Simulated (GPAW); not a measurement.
Input of a GPAW 26.7.0 run:

run.py

```python
from ase import Atoms
from ase.dft.bandgap import bandgap
from ase.io import write
from ase.units import GPa
from gpaw import GPAW, PW

atoms = Atoms(['W', 'Nb'],
              cell=[[1.61742925, -2.2736268592, 0.0],
                    [1.61742925, 2.2736268592, 0.0],
                    [0.0, 0.0, 4.5984946638]],
              scaled_positions=[[0.491602, 0.505106, 0.503618],
                                [-0.002543, 0.014511, 0.003108]],
              pbc=True)

calc = GPAW(mode=PW(600),
            xc='PBE',
            kpts={'size': (10, 10, 6), 'gamma': True},
            occupations={'name': 'fermi-dirac', 'width': 0.05},
            nbands=26,
            convergence={'density': 1e-05, 'energy': 1e-05},
            maxiter=150,
            txt='gpaw.txt')
atoms.calc = calc
energy = atoms.get_potential_energy()
forces = atoms.get_forces()
stress = atoms.get_stress()
calc.write('gs.gpw')
write('result.traj', atoms)
print(f'Energy: {energy:.6f} eV')
print('Forces (eV/A):')
print(forces.round(4))
print('Stress (GPa):', (stress / GPa).round(3))
print('Fermi level:', round(calc.get_fermi_level(), 4), 'eV')
print(f'Gap: {bandgap(calc)[0]:.4f} eV, direct: {bandgap(calc, direct=True)[0]:.4f} eV')
```

Potentials or basis: GPAW PAW data sets (gpaw-data 1.2.1), pw.

Run with:

```bash
$ OMP_NUM_THREADS=1 python run.py
```

**Question.** Estimate the largest force.

**Answer.** 0.191 eV/Å.

**Question.** What does it give for the band gap on the k mesh?

**Answer.** None (metal or under the smearing width).

**Question.** Estimate the pressure.

**Answer.** -0.1 GPa.

Forces in eV/Å, atoms in the order of the input:
```
W    0.182  0.050 -0.027
Nb  -0.182 -0.050  0.027
```

The run has no spin-orbit coupling, so splittings on W are missing.

Timing: a run of the PBE single point behind this (2 atoms in its input) took 5.2 min of wall time on one thread of Intel Xeon at 2.5 GHz (Skylake/Cascade Lake). The host was shared with other jobs.
